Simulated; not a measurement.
# ScIn3 (Pm-3m) in the unnamed code: notebook

One crystal, ScIn3, is run at these levels: RPBE, PBEsol; tasks: single point.

All numbers are computed with the unnamed code; they aren't measurements. Logs are shortened: lines on timing, memory, paths and dates and some standing lists are left out, and cuts for length are marked.

### Step 1. The cell of the first run

Symmetry: Pm-3m, No. 221, cubic system. The conventional cell has a = 4.460 Å, b = 4.460 Å, c = 4.460 Å, α = 90.00°, β = 90.00°, γ = 90.00°. Around In (site symmetry 4/mmm) lie 8 In at 3.15 Å and 4 Sc at 3.15 Å. Around Sc (site symmetry m-3m) lie 12 In at 3.15 Å.

### Step 2. Single point, RPBE, spin-orbit coupling, no magnetisation (the cell as VASP's run set it)

Contents of input.yaml:

```yaml
crystal:
  lattice:
    - [4.46, 0.0, 0.0]
    - [0.0, 4.46, 0.0]
    - [0.0, 0.0, 4.46]
  atoms:
    - { symbol: In, position: [0.5, 0.5, 0.0] }
    - { symbol: In, position: [0.0, 0.5, 0.5] }
    - { symbol: In, position: [0.5, 0.0, 0.5] }
    - { symbol: Sc, position: [0.0, 0.0, 0.0] }
kpoints:
  mp_grid: { grid: [5, 5, 5] }
scf:
  occupations: { method: methfessel_paxton, width: 0.1 }
hamiltonian:
  xc: rpbe
  pseudopotentials: { kind: all_electron, lapw: { basis_error: 0.002 } }
magnetization:
  noncollinear: true
  spin_orbit: true
output:
  forces: true
  stress: true
  eigenvalues: true
```

Potentials or basis: all-electron LAPW, relativistic spinors.

Command:

```console
> dft run input.yaml --threads 2 --pin off --max-ram 6144MiB --backend cpu --events-out ev --progress --plain --runs-dir out
```

The log of the run:

```text
Warning: RAYON_NUM_THREADS=2 ignored (pool sized by the plan → 2); use --threads N
LAPW: plane waves up to 6.835 Å⁻¹, error target 2.0e-3 eV per atom; Dirac's equation on spinors; Sc in spheres of 1.577 Å, 11 of its electrons in bands; In in spheres of 1.577 Å, 21 of its electrons in bands (how accurate: hamiltonian.pseudopotentials.lapw.basis_error, Limitations)
Engine: dft, aarch64-unknown-linux-gnu
Pseudopotentials: kind: all_electron
Pseudopotential: In, LAPW, valence charge 21, lapw/all_electron/dirac/gaussian/In, Dirac's equation, gaussian nucleus
Pseudopotential: Sc, LAPW, valence charge 11, lapw/all_electron/dirac/gaussian/Sc, Dirac's equation, gaussian nucleus
Functional definition: RPBE
  parameter kappa = 0.804
  parameter beta = 0.06672455060314922
  exchange = rpbe_x(kappa = kappa, mu = beta*pi^2/3)
  correlation = pbe_c(beta = beta)
non-collinear run that drives no moment, with spin-orbit: no starting moment large enough to seed its density (crystal.atoms[].spin), no starting occupations that ask for one, no magnetisation constraint and no magnetic field, so the semilocal B_xc is pinned to zero
Crystal: 4 atoms, lattice volume = 88.717 Å³
Basis set: ecut = 177.99066063886434 eV, 461 PW (Γ), exchange–correlation at level 2
Bands: 90, of which v1, the nominal top of the filled ones, is band 74 counted from 1 (73 counted from 0)
Symmetry: 48 space group operations + 48 with time reversal
Magnetic group: BNS 221.93 (UNI 1595), of the structure as read, at distance tolerance 4.5e-5 Å
k-points: 10 of 125
Non-local potential: In, projectors of the file, none
Non-local potential: Sc, projectors of the file, none
Initial density: superposition of atomic densities (chi_scale 0.1, normalization cell, long waves kept (reshape's long-wave potential 0.00 eV rms))
Initial wavefunctions: plane waves of lowest kinetic energy (no species holds an atomic orbital)
Functional: x = rpbe, c = pbe(β = 0.06672455060314922)
iter 1 solved again at ethr=4.08e-4 eV; its pass at ethr=1.00e-1 eV (dr2=3.02e-1 eV) is discarded
SCF iter   1: F=—  HF=-501093.884850 eV  |F-HF|=—  |Δ(HF+E_count)|=         —  Δρ=1.19e-2  dr2=3.02e-1  dr2_m=0.00e0 (ungated)  ethr=4.08e-4  |M|=0.00e0 ∫|m|=0.00e0 μB  β_m=0.30  ⟨swp⟩=2.3  Hψ=5800  notcnv=0
preconditioner: auto → Resta (q_TF=auto, 2.647 Å⁻¹)  ε∞=4.6  [insulator: Δε(μ)=0.230 eV  Ē_g=13.505 eV  σ=0.100 eV  W_gap=0.73  n_scr=26 (ndim 8)  ℏωp=25.5 eV  f_vac=0.000  D(μ)=2.71/eV (n_scr^D=18)  ε∞_Penn≈4.6]
spin=Noncollinear: Resta preconditioning applied to the charge; magnetization (m_x, m_y, m_z) channels mix plain (no charge-response kernel on spin).
SCF iter   2: F=—  HF=-501093.649011 eV  |F-HF|=—  |Δ(HF+E_count)|=   2.36e-1  S|Δr|=    0.00e0  Δρ=7.68e-3  dr2=7.35e-2  dr2_m=0.00e0 (ungated)  ethr=4.08e-4  |M|=0.00e0 ∫|m|=0.00e0 μB  β_m=0.38  ⟨swp⟩=2.0  Hψ=2681  notcnv=0
SCF iter   3: F=—  HF=-501093.601528 eV  |F-HF|=—  |Δ(HF+E_count)|=   4.75e-2  S|Δr|=    0.00e0  Δρ=4.61e-3  dr2=3.37e-2  dr2_m=0.00e0 (ungated)  ethr=9.94e-5  |M|=0.00e0 ∫|m|=0.00e0 μB  β_m=0.44  ⟨swp⟩=2.0  Hψ=2614  notcnv=0
SCF iter   4: F=—  HF=-501093.594612 eV  |F-HF|=—  |Δ(HF+E_count)|=   6.92e-3  S|Δr|=    0.00e0  Δρ=2.45e-3  dr2=7.28e-3  dr2_m=0.00e0 (ungated)  ethr=4.56e-5  |M|=0.00e0 ∫|m|=0.00e0 μB  β_m=0.49  ⟨swp⟩=2.0  Hψ=2614  notcnv=0
SCF iter   5: F=—  HF=-501093.594375 eV  |F-HF|=—  |Δ(HF+E_count)|=   2.37e-4  S|Δr|=    0.00e0  Δρ=1.09e-3  dr2=1.61e-3  dr2_m=0.00e0 (ungated)  ethr=9.84e-6  |M|=0.00e0 ∫|m|=0.00e0 μB  β_m=0.74  ⟨swp⟩=2.0  Hψ=2612  notcnv=0
iter 6 solved again at ethr=5.93e-8 eV; its pass at ethr=2.17e-6 eV (dr2=4.39e-5 eV) is discarded
SCF iter   6: F=—  HF=-501093.594475 eV  |F-HF|=—  |Δ(HF+E_count)|=   1.01e-4  S|Δr|=    0.00e0  Δρ=1.70e-4  dr2=4.36e-5  dr2_m=0.00e0 (ungated)  ethr=5.93e-8  |M|=0.00e0 ∫|m|=0.00e0 μB  β_m=0.87  ⟨swp⟩=2.0  Hψ=4438  notcnv=0
SCF iter   7: F=—  HF=-501093.594468 eV  |F-HF|=—  |Δ(HF+E_count)|=   7.46e-6  S|Δr|=    0.00e0  Δρ=2.99e-5  dr2=6.58e-7  dr2_m=0.00e0 (ungated)  ethr=5.90e-8  |M|=0.00e0 ∫|m|=0.00e0 μB  β_m=0.94  ⟨swp⟩=2.1  Hψ=2614  notcnv=0
SCF iter   8: F=—  HF=-501093.594468 eV  |F-HF|=—  |Δ(HF+E_count)|=   2.91e-7  S|Δr|=    0.00e0  Δρ=1.59e-5  dr2=7.71e-7  dr2_m=0.00e0 (ungated)  ethr=8.90e-10  |M|=0.00e0 ∫|m|=0.00e0 μB  β_m=0.93  ⟨swp⟩=3.0  Hψ=2706  notcnv=0
SCF iter   9: F=-501093.594468 eV  HF=-501093.594468 eV  |F-HF|=8.07e-8  |Δ(HF+E_count)|=   2.47e-7  S|Δr|=    0.00e0  Δρ=4.10e-6  dr2=5.22e-8  dr2_m=0.00e0 (ungated)  ethr=8.90e-10  |M|=0.00e0 ∫|m|=0.00e0 μB  ⟨swp⟩=2.0  Hψ=2612  notcnv=0
SCF 1 converged in 9 iterations: F = -501093.594468 eV  dr2 = 5.22e-8
SCF converged after 9 iterations
Stability not checked: this state was not tested for a lower state beside it, because cold or Methfessel-Paxton smearing, or corrected tetrahedra, fill the levels in a way that the test cannot read (fill_not_monotonic; see scf.lower_state_search)
Magnetization: |M| = 0.0000 μB,  M = (+0.0000, +0.0000, +0.0000) μB
Absolute magnetization: 0.0000 μB (∫|m|)
  site 0: m = (+0.0000, +0.0000, +0.0000) μB, |m| = 0.0000 μB  (R = 1.58 Å)
  site 1: m = (+0.0000, +0.0000, +0.0000) μB, |m| = 0.0000 μB  (R = 1.58 Å)
  site 2: m = (+0.0000, +0.0000, +0.0000) μB, |m| = 0.0000 μB  (R = 1.58 Å)
  site 3: m = (+0.0000, +0.0000, +0.0000) μB, |m| = 0.0000 μB  (R = 1.58 Å)
Free energy (F): -501093.594468 eV
Harris-Foulkes:  -501093.594468 eV  (|F-HF|=8.07e-8)
Internal energy: -501093.592411 eV  (E = F + TS)
E sigma→0 (E₀):  -501093.593954 eV
Entropy (-TS):   -0.002057 eV (-0.514 meV/atom)
Fermi energy:    15.471001 eV
--- Per-component energies (eV) ---
  E_band       = -1646.155087
  E_kinetic    = 525640.034563
  E_xc         = -14163.007801
  E_electrostatic = -1012570.619173  (all electrons and nuclei)
  E_smearing   = -0.002057  (= −TS)
  E_closure    = 0.000000  (closes the sum)
  E_atoms      = -501081.760268  (free atoms, spherical and without spin; not in F)
  Σ components = -501093.594468   (vs F -501093.594468, Δ=0.00e0)
  Basis errors (estimates in eV, not in F): energy 3.9e-4 per atom: plane waves 3.2e-4 (1.6e-4 summed), levels above the bands 0.0e0, relativity 1.8e-7, radial functions 6.7e-5, core shells 1.1e-8; eigenvalues (radial functions only) 1.5e-6; not estimated: angular momenta, meshes, grids; target (lapw.basis_error) 2.0e-3; muffin-tin radii Sc 1.577 Å, In 1.577 Å
--- Forces (eV/Å), atoms counted from 1 ---
  atom   1  In     0.00000000    -0.00000000     0.00000000
  atom   2  In    -0.00000000    -0.00000000     0.00000000
  atom   3  In    -0.00000000     0.00000000     0.00000000
  atom   4  Sc     0.00000000    -0.00000000     0.00000000
  max |Σ_I F_I| component: 4.20e-26 eV/Å
--- Stress (GPa, compression-positive) ---
        5.243516       0.000000       0.000000
        0.000000       5.243516       0.000000
        0.000000       0.000000       5.243516
  P = ⅓ Tr σ = 5.2435 GPa (52.435 kbar)
--- Band table (eV; the first three rows and the last of 10) ---
  k-point 0: bands = ["-100.1699", "-100.1699", "-100.1687", "-100.1687", "-100.1687", "-100.1687", "-63.2605", "-63.2605", "-63.2605", "-63.2605", "-63.2550", "-63.2550", "-56.6474", "-56.6474", "-56.6384", "-56.6384", "-56.6384", "-56.6384", "-56.6187", "-56.6187", "-56.6187", "-56.6187", "-56.6186", "-56.6186", "-34.5815", "-34.5815", "-13.5065", "-13.5065", "-13.0038", "-13.0038", "-13.0038", "-13.0038", "0.0888", "0.0888", "0.0888", "0.0888", "0.1106", "0.1106", "0.1254", "0.1254", "0.2182", "0.2182", "0.2182", "0.2182", "0.9632", "0.9632", "0.9632", "0.9632", "0.9841", "0.9841", "1.0941", "1.0941", "1.0941", "1.0941", "1.1539", "1.1539", "1.2984", "1.2984", "1.3860", "1.3860", "1.3860", "1.3860", "5.5111", "5.5111", "12.9054", "12.9054", "12.9054", "12.9054", "13.4047", "13.4047", "13.4047", "13.4047", "13.5644", "13.5644", "16.7890", "16.7890", "16.7890", "16.7890", "16.7962", "16.7962", "17.9214", "17.9214", "18.3464", "18.3464", "18.3464", "18.3464", "19.8330", "19.8330", "19.8330", "19.8330"]
  k-point 1: bands = ["-100.1698", "-100.1698", "-100.1688", "-100.1688", "-100.1687", "-100.1687", "-63.2605", "-63.2605", "-63.2601", "-63.2601", "-63.2555", "-63.2555", "-56.6465", "-56.6465", "-56.6390", "-56.6390", "-56.6382", "-56.6382", "-56.6190", "-56.6190", "-56.6189", "-56.6189", "-56.6187", "-56.6187", "-34.5814", "-34.5814", "-13.5077", "-13.5077", "-13.0065", "-13.0065", "-13.0039", "-13.0039", "0.0988", "0.0988", "0.1247", "0.1247", "0.1409", "0.1409", "0.1542", "0.1542", "0.2258", "0.2258", "0.2310", "0.2310", "0.9626", "0.9626", "0.9823", "0.9823", "0.9925", "0.9925", "1.0856", "1.0856", "1.0903", "1.0903", "1.1252", "1.1252", "1.2728", "1.2728", "1.3291", "1.3291", "1.3597", "1.3597", "5.8359", "5.8359", "10.7568", "10.7568", "13.1555", "13.1555", "13.5750", "13.5750", "13.7063", "13.7063", "15.0520", "15.0520", "16.5937", "16.5937", "16.6681", "16.6681", "16.7947", "16.7947", "17.0014", "17.0014", "18.2108", "18.2108", "19.4722", "19.4722", "19.8496", "19.8496", "19.8792", "19.8792"]
  k-point 2: bands = ["-100.1696", "-100.1696", "-100.1691", "-100.1691", "-100.1687", "-100.1687", "-63.2605", "-63.2605", "-63.2590", "-63.2590", "-63.2565", "-63.2565", "-56.6447", "-56.6447", "-56.6403", "-56.6403", "-56.6378", "-56.6378", "-56.6194", "-56.6194", "-56.6193", "-56.6193", "-56.6187", "-56.6187", "-34.5812", "-34.5812", "-13.5098", "-13.5098", "-13.0107", "-13.0107", "-13.0042", "-13.0042", "0.1108", "0.1108", "0.1851", "0.1851", "0.2076", "0.2076", "0.2102", "0.2102", "0.2382", "0.2382", "0.2433", "0.2433", "0.9447", "0.9447", "0.9954", "0.9954", "1.0543", "1.0543", "1.0654", "1.0654", "1.0825", "1.0825", "1.0837", "1.0837", "1.1946", "1.1946", "1.2403", "1.2403", "1.3235", "1.3235", "6.7680", "6.7680", "8.6424", "8.6424", "13.8184", "13.8184", "13.9573", "13.9573", "14.0423", "14.0423", "15.2480", "15.2480", "16.3184", "16.3184", "16.5242", "16.5242", "16.7229", "16.7229", "16.7999", "16.7999", "18.0390", "18.0390", "18.7702", "18.7702", "18.8052", "18.8052", "18.9874", "18.9874"]
  k-point 9: bands = ["-100.1692", "-100.1692", "-100.1691", "-100.1691", "-100.1691", "-100.1691", "-63.2589", "-63.2589", "-63.2589", "-63.2589", "-63.2583", "-63.2583", "-56.6457", "-56.6457", "-56.6388", "-56.6388", "-56.6382", "-56.6382", "-56.6244", "-56.6244", "-56.6166", "-56.6166", "-56.6166", "-56.6166", "-34.5808", "-34.5808", "-13.5128", "-13.5128", "-13.0111", "-13.0111", "-13.0107", "-13.0107", "0.1531", "0.1531", "0.1533", "0.1533", "0.1931", "0.1931", "0.2020", "0.2020", "0.2355", "0.2355", "0.2398", "0.2398", "0.9140", "0.9140", "0.9402", "0.9402", "1.0703", "1.0703", "1.0835", "1.0835", "1.0972", "1.0972", "1.1194", "1.1194", "1.1608", "1.1608", "1.2986", "1.2986", "1.3158", "1.3158", "9.1836", "9.1836", "10.5572", "10.5572", "10.5601", "10.5601", "11.8113", "11.8113", "12.7691", "12.7691", "12.8616", "12.8616", "13.3447", "13.3447", "17.3146", "17.3146", "17.3172", "17.3172", "17.3317", "17.3317", "18.1685", "18.1685", "18.1776", "18.1776", "18.5365", "18.5365", "23.5252", "23.5252"]
```

Run time: 51 s. Hardware: 2 threads of Arm Neoverse V1, shared host; peak memory 0.66 GiB.

Results:

```
Free energy            : -501093.5945 eV
Pressure               : 5.2 GPa
Band gap on the k mesh : none (metal or under the smearing width)
```

Caveat: the k mesh is thin for a metal, which can move the energy by tens of meV per atom.

### Step 3. Single point, PBEsol (the cell as VASP's run set it)

input.yaml: that of step 2 with these lines changed.

```diff
@@ -11,11 +11,8 @@
 kpoints:
-  mp_grid: { grid: [5, 5, 5] }
+  mp_grid: { grid: [6, 6, 6] }
 scf:
-  occupations: { method: methfessel_paxton, width: 0.1 }
+  occupations: { method: gaussian, width: 0.02 }
 hamiltonian:
-  xc: rpbe
+  xc: pbesol
   pseudopotentials: { kind: all_electron, lapw: { basis_error: 0.002 } }
-magnetization:
-  noncollinear: true
-  spin_orbit: true
 output:
```

Potentials or basis: all-electron LAPW, scalar-relativistic.

Command:

```console
> dft run input.yaml --threads 2 --pin off --max-ram 6144MiB --backend cpu --events-out ev --progress --plain --runs-dir out
```

Run time: 8.8 s. Hardware: 2 threads of Arm Neoverse V1, shared host; peak memory 0.36 GiB.

Results (log left out):

| Property | Result |
| --- | --- |
| Free energy | -500693.3236 eV |
| Pressure | -0.3 GPa |
| Band gap on the k mesh | none (metal or under the smearing width) |

Levels at points of the mesh, in eV from the Fermi level:
| k point | band 35 | band 36 | band 37 | band 38 | band 39 | band 40 |
| --- | --- | --- | --- | --- | --- | --- |
| (0.00, 0.00, 0.00) | -1.96 | -1.96 | -1.96 | 1.39 | 1.39 | 1.39 |
| (0.00, 0.00, -0.50) | -1.42 | -0.98 | -0.91 | 1.26 | 1.26 | 1.27 |
| (0.00, -0.50, -0.50) | -4.06 | -0.35 | -0.35 | 1.13 | 1.59 | 1.66 |
| (-0.50, -0.50, -0.50) | -4.17 | -2.99 | -2.99 | -2.99 | 1.37 | 1.89 |
